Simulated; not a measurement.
# VS2 (P-3m1): equation of state

One table from this session's results is given with a row withheld; the runs are named, their logs left out.

Computed with an electronic-structure code (DFT PBE, scalar-relativistic, plane waves, PAW, unless a step's input says otherwise).

The runs add the D3(BJ) dispersion term to the functional named.

## Starting point

The structure is trigonal, space group P-3m1 (No. 164). The conventional cell has a = 3.140 Å, b = 3.140 Å, c = 5.617 Å, α = 90.00°, β = 90.00°, γ = 120.00°. Around V (site symmetry -3m) lie 6 S at 2.33 Å. S (site symmetry 3m) is surrounded by 3 V at 2.33 Å.

As a file:

```cif
data_structure
_symmetry_space_group_name_H-M 'P-3m1'
_symmetry_Int_Tables_number 164
_cell_length_a 3.1401
_cell_length_b 3.1401
_cell_length_c 5.6172
_cell_angle_alpha 90.000
_cell_angle_beta 90.000
_cell_angle_gamma 120.000
_cell_volume 47.97
loop_
_atom_site_label
_atom_site_type_symbol
_atom_site_symmetry_multiplicity
_atom_site_Wyckoff_symbol
_atom_site_fract_x
_atom_site_fract_y
_atom_site_fract_z
_atom_site_occupancy
V1 V 1 a 0.00000 0.00000 0.00000 1
S1 S 2 d 0.66667 0.33333 0.73885 1
```

An earlier run at PBE left this cell at 15.989 Å³/atom and 0.02 GPa (12×12×6 mesh).

Volume factors to run: 0.980, 1.020, 0.960, 1.040.

The first run:

Contents of input.yaml:

```yaml
crystal:
  lattice:
    - [3.1190496578, 0.0, 0.0]
    - [-1.5595248289, 2.7011762394, 0.0]
    - [0.0, 0.0, 5.5794839891]
  atoms:
    - { symbol: V, position: [0.0, 0.0, 0.0], spin: 0.15 }
    - { symbol: S, position: [0.6666666667, 0.3333333333, 0.7388475328] }
    - { symbol: S, position: [0.3333333333, 0.6666666667, 0.2611524672] }
basis:
  ecutwfc: 420
  ecutrho_ratio: 4
kpoints:
  mp_grid: { grid: [12, 12, 6] }
hamiltonian:
  xc: pbe
  dispersion: d3bj
scf:
  occupations: { method: gaussian, width: 0.05 }
output:
  forces: true
  stress: true
  eigenvalues: true
  populations: true
magnetization:
  spin_polarized: true
relax:
  f_tol: 0.01
  max_steps: 40
  cell: { stress_tol: 0.1, fix: [volume] }
```

Command:

```
$ dft run input.yaml --threads 4 --pin off --max-ram 10240MiB --backend cpu --events-out ev --progress --plain --runs-dir out
```

Among the steps run: Volume × 0.980; At 1.020 of the relaxed volume; At 0.960 of the relaxed volume; At 1.040 of the relaxed volume.

One of the session's tables, all rows but one given; the rest of the session is left out.

It belongs to the step «Energy and pressure against volume». 

```
volume (Å³/atom)  energy (meV/atom)  pressure (GPa)  moment of atom 1 (μB)
          15.349               4.27            2.18                   0.04
          15.669               1.02            1.02                   0.12
          15.989               0.00            0.02                   0.14
          16.309                  ?               ?                      ?
          16.629               3.08           -1.42                   0.14
```

Estimate the missing values for volume (Å³/atom) = 16.309.

Worked estimate for «energy (meV/atom)». A straight line through the neighbours (15.989, 0.00) and (16.629, 3.08) gives 0.00 + (3.08 − 0.00) × (16.309 − 15.989) / (16.629 − 15.989) = 1.54; a parabola fitted to 3 rows on both sides gives 0.69.

**Answer.** energy (meV/atom): 0.81; pressure (GPa): -0.79; moment of atom 1 (μB): 0.14. In «energy (meV/atom)» the line misses by +0.73 and the parabola by -0.12.

To keep in mind: Warnings in the runs' records: stability check not made.

Cost: 5 of the runs behind this (inputs of 3 atoms) took 14 to 18 s of wall time each (median 15 s), on 4 threads of Arm Neoverse V1. The hosts were shared with other jobs. The program was a development build.
